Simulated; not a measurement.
## Settings and field gradients in BHO2

Cell: a COD entry, ions relaxed with PBE at fixed cell.

```cif
data_BHO2
_symmetry_space_group_name_H-M 'P2_1/c'
_symmetry_Int_Tables_number 14
_cell_length_a 6.7730
_cell_length_b 8.8420
_cell_length_c 7.1270
_cell_angle_alpha 90.000
_cell_angle_beta 93.210
_cell_angle_gamma 90.000
loop_
_atom_site_label
_atom_site_type_symbol
_atom_site_symmetry_multiplicity
_atom_site_Wyckoff_symbol
_atom_site_fract_x
_atom_site_fract_y
_atom_site_fract_z
B1 B 4 e 0.8282 0.0436 0.2297
B5 B 4 e 0.9744 0.7885 0.2602
B9 B 4 e 0.6664 0.8375 0.3984
H13 H 4 e 0.6285 0.1384 0.0124
H17 H 4 e 0.8197 0.0482 0.9269
H21 H 4 e 0.4327 0.8711 0.5466
O25 O 4 e 0.9930 0.9394 0.2140
O29 O 4 e 0.8107 0.7369 0.3500
O33 O 4 e 0.6792 0.9879 0.3535
O37 O 4 e 0.8790 0.1945 0.2872
O41 O 4 e 0.7223 0.0495 0.0291
O45 O 4 e 0.5124 0.7855 0.4980
```

One atom of each set is listed.

Reference run. Level of theory: DFT, PBE, plane waves and PAW, scalar-relativistic, 420 eV cutoff, Γ-centred 4×3×3 k-points, Fermi–Dirac smearing 0.02 eV.

It gives V_zz (10²¹ V/m²) O41 -13.43 (η 0.28), H21 2.76 (η 0.12), B9 2.40 (η 0.15), among others. Each of these runs changes the input as listed (caps on SCF iterations aside):

A. kpoints.mp_grid.shift: not typed → [0.5, 0.5, 0.5]
B. scf.occupations.method: fermi_dirac → gaussian; scf.occupations.width: 0.02 → 0.3

Question: Which of these changes matter for the gradients?

Answer: 

| run | O41 V_zz (η) | H21 V_zz (η) | B9 V_zz (η) | largest change of a gradient tensor, all atoms | note |
| --- | --- | --- | --- | --- | --- |
| A | -13.43 (0.28) | 2.76 (0.12) | 2.40 (0.15) | 0.00 | converged |
| B | -13.43 (0.28) | 2.76 (0.12) | 2.40 (0.15) | 0.00 | converged |

None of them moves a gradient tensor by more than 0.01.

On the reference run: The lattice is static: at room temperature water may turn and average the couplings of its hydrogen. The entry's hydrogen positions were far off; the other atoms hardly move on relaxation.

Time and hardware: 3 timed runs behind this (inputs of 48 atoms) needed 83 s to 6.5 min of wall time each, on one thread of AMD EPYC 7R43 (Zen 3). Launch command: `dft run input.yaml --threads 1 --pin off --max-ram 3072MiB --backend cpu --events-out ev --progress --plain --runs-dir out`. The hosts were shared, so the times are rough. The program was a development build.
